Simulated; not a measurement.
# Relaxation of Hf₈S₂₄O

The calculation used DFT PBEsol, scalar-relativistic, plane waves, PAW. Settings: 420 eV cutoff, 2×2×2 k-mesh, shifted by half a step, Gaussian smearing of 0.01 eV, no spin polarisation.

What was changed: O interstitial, charge -2, atoms relaxed at the host's cell.

Spin-orbit coupling is left out, which matters for the bands and energies of heavy elements.

In a supercell of 33 atoms the defect feels its periodic images, and the cell reads as a metal on the mesh, so a level in the gap can't be told from a carrier in the bands.

Spin polarisation was left out.

Command:

```bash
dft run input.yaml --threads 4 --pin off --max-ram 10240MiB --backend cpu --events-out ev --progress --plain --runs-dir out
```

Input:

```yaml
crystal:
  lattice:
    - [5.0389386951, -7.1360084063, 0.0177600884]
    - [5.0389386951, 7.1360084063, 0.0177600884]
    - [-1.1521079897, 0.0, 9.005916243]
  atoms:
    - { symbol: Hf, position: [0.9494261649, 0.3494756943, 0.6550073771] }
    - { symbol: Hf, position: [0.7045484886, 0.5852911324, 0.6615200925] }
    - { symbol: Hf, position: [0.4521734045, 0.8376771439, 0.6614957961] }
    - { symbol: Hf, position: [0.2163479545, 0.082551972, 0.6549768353] }
    - { symbol: Hf, position: [0.2928411476, 0.425982235, 0.3489358777] }
    - { symbol: Hf, position: [0.0421717405, 0.6754111911, 0.3486616396] }
    - { symbol: Hf, position: [0.7943105007, 0.9274422718, 0.3504638712] }
    - { symbol: Hf, position: [0.5422643075, 0.1753138207, 0.3486369285] }
    - { symbol: S, position: [0.2529009233, 0.6356439561, 0.1775766112] }
    - { symbol: S, position: [0.0071090819, 0.8871806008, 0.1842036104] }
    - { symbol: S, position: [0.7559521366, 0.1415677444, 0.1803716466] }
    - { symbol: S, position: [0.5026570077, 0.3861900165, 0.1777303694] }
    - { symbol: S, position: [1.0001759492, 0.1331437546, 0.8097336324] }
    - { symbol: S, position: [0.7249051867, 0.3603653437, 0.8181833992] }
    - { symbol: S, position: [0.4818244436, 0.6149491804, 0.8191349575] }
    - { symbol: S, position: [0.2258464619, 0.8604397041, 0.8183895959] }
    - { symbol: S, position: [0.0550391807, 0.1881812577, 0.4536905683] }
    - { symbol: S, position: [0.8012760212, 0.4402707555, 0.4458359226] }
    - { symbol: S, position: [0.5554896658, 0.6886278538, 0.4524284156] }
    - { symbol: S, position: [0.3071455556, 0.9343927338, 0.4458099987] }
    - { symbol: S, position: [0.1927159523, 0.5764008507, 0.5519158955] }
    - { symbol: S, position: [0.941490998, 0.8248995184, 0.5539067296] }
    - { symbol: S, position: [0.6917859182, 0.0746667291, 0.5538919468] }
    - { symbol: S, position: [0.4432411016, 0.3258178238, 0.5519143479] }
    - { symbol: S, position: [0.2048608334, 0.338003402, 0.8182678908] }
    - { symbol: S, position: [0.9690586628, 0.6058366949, 0.8174547125] }
    - { symbol: S, position: [0.6901964803, 0.8233313415, 0.8397048226] }
    - { symbol: S, position: [0.4727083074, 0.1022140505, 0.8174254042] }
    - { symbol: S, position: [0.0422821877, 0.429830186, 0.1754396374] }
    - { symbol: S, position: [0.7969897334, 0.6814460832, 0.176108198] }
    - { symbol: S, position: [0.5482178413, 0.9300347087, 0.1762443157] }
    - { symbol: S, position: [0.2950572263, 0.1787956435, 0.1762509313] }
    - { symbol: O, position: [0.9470204611, 0.0762175974, 0.9526078445] }
  host:
    lattice:
      - [5.0389386951, 0.0, 0.0177600884]
      - [0.0, 3.5680042031, 0.0]
      - [-1.1521079897, 0.0, 9.005916243]
    atoms:
      - { symbol: Hf, position: [0.2838760568, 0.75, 0.6526329099] }
      - { symbol: Hf, position: [0.7161239432, 0.25, 0.3473670901] }
      - { symbol: S, position: [0.8856724167, 0.75, 0.1765573062] }
      - { symbol: S, position: [0.1143275833, 0.25, 0.8234426938] }
      - { symbol: S, position: [0.238155745, 0.25, 0.446670725] }
      - { symbol: S, position: [0.761844255, 0.75, 0.553329275] }
      - { symbol: S, position: [0.5294644393, 0.25, 0.823746507] }
      - { symbol: S, position: [0.4705355607, 0.75, 0.176253493] }
total_charge: -2
basis:
  ecutwfc: 420
  xc_grid: 2
kpoints:
  mp_grid: { grid: [2, 2, 2], shift: [0.5, 0.5, 0.5] }
hamiltonian:
  xc: pbesol
scf:
  occupations: { method: gaussian, width: 0.01 }
output:
  forces: true
  stress: false
  eigenvalues: true
  charged_corrections:
    defect_position: [0.875, 0.25, 0.975]
    epsilon: [[10.6802, 0.0, 0.0204], [0.0, 15.9022, 0.0], [0.0204, 0.0, 5.9803]]
  write_density: true
  write_potential: true
  elf: true
  volumetric_format: npy
relax:
  adjacent_minimum: "off"
  f_tol: 0.025
  max_steps: 45
```

F is the free energy.

At step 6 the energy rises: a step can overshoot before the optimiser corrects it.

Steps:

| step | F − F(1) (eV) | largest force component (eV/Å) |
| --- | --- | --- |
| 1 | 0.0000 | 1.158 |
| 2 | -0.0448 | 0.541 |
| 3 | -0.1722 | 0.869 |
| 4 | -0.2656 | 0.628 |
| 5 | -0.4330 | 0.898 |
| 6 | -0.2511 | 0.955 |
| 7 | -0.5879 | 0.138 |
| 8 | -0.5912 | 0.103 |
| 9 | -0.5928 | 0.075 |
| 10 | -0.5937 | 0.035 |
| 11 | -0.5938 | 0.013 |

Relaxed structure:

```
CELL_PARAMETERS angstrom
5.03894 -7.13601 0.01776
5.03894 7.13601 0.01776
-1.15211 0.00000 9.00592
ATOMIC_POSITIONS crystal
Hf 0.94988 0.35082 0.65418
Hf 0.70473 0.58615 0.66154
Hf 0.45257 0.83842 0.66120
Hf 0.21734 0.08377 0.65413
Hf 0.29005 0.42884 0.34410
Hf 0.04512 0.67256 0.34397
Hf 0.79128 0.92994 0.34545
Hf 0.54542 0.17260 0.34337
S 0.27192 0.65374 0.18530
S 0.00682 0.88628 0.18201
S 0.77166 0.15632 0.18987
S 0.50234 0.38580 0.17524
S 0.99702 0.13028 0.80309
S 0.72805 0.35973 0.81855
S 0.48105 0.61478 0.81877
S 0.22641 0.86195 0.81856
S 0.05614 0.18834 0.45542
S 0.80083 0.44229 0.44750
S 0.55684 0.68891 0.45443
S 0.30723 0.93596 0.44732
S 0.19356 0.57722 0.55281
S 0.94150 0.82523 0.55025
S 0.69247 0.07515 0.55431
S 0.44354 0.32596 0.54793
S 0.20488 0.33860 0.81970
S 0.96935 0.60675 0.81741
S 0.68913 0.82337 0.84092
S 0.47319 0.10306 0.81743
S 0.02780 0.41100 0.18701
S 0.79725 0.68137 0.17499
S 0.52997 0.91157 0.18565
S 0.29545 0.17914 0.17481
O 0.93923 0.07170 0.94669
```

The run converged. It took 110 s on 4 threads of AMD EPYC 9R45 96-Core Processor (Zen 5) (shared host), peak memory 2.8 GiB.